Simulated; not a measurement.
Free-standing chains of the atoms of YSb, named by their start (strip: triangular double chain, ladder: square double chain); atoms and period are relaxed, and energies count from relaxed bulk YSb (Fm-3m, 29.85 Å³/atom, gap on the mesh 0.00 eV).

Computed with DFT PBE, scalar-relativistic, plane waves, PAW.

Cutoff 420 eV, Gaussian smearing of 0.05 eV, energies at zero smearing, symmetry of each start kept, collinear spin where a moment is listed.

```csv
start,atoms,k mesh,excess energy (eV per host atom),period (Å),gap on the mesh (eV),highest filled level or Fermi level under vacuum (eV)
linear chain,2,1×1×12,2.240,5.662,0.58,-
dimerised chain,2,1×1×12,2.240,5.661,0.58,-
zigzag chain,2,1×1×13,2.067,4.239,0.49,-
ladder chain,4,1×1×12,1.272,5.783,0.84,-
strip chain,2,1×1×22,2.039,3.120,0.49,4.09
```

Zero in every row: size of the moment (μB per cell).

Spin-orbit coupling is left out, which matters for the bands of heavy elements. An odd mesh misses points on the zone edge, so a gap read on it can be too wide.

Each run keeps its start's symmetry and one magnetic start, so lower states can exist. Rows stand on unlike meshes and boxes, so starts that end alike can differ by a few hundredths of an eV per atom.

Cost: 5 runs of about 9.6 core-minutes in all, on Intel Xeon Platinum 8259CL (Skylake/Cascade Lake) (shared hosts).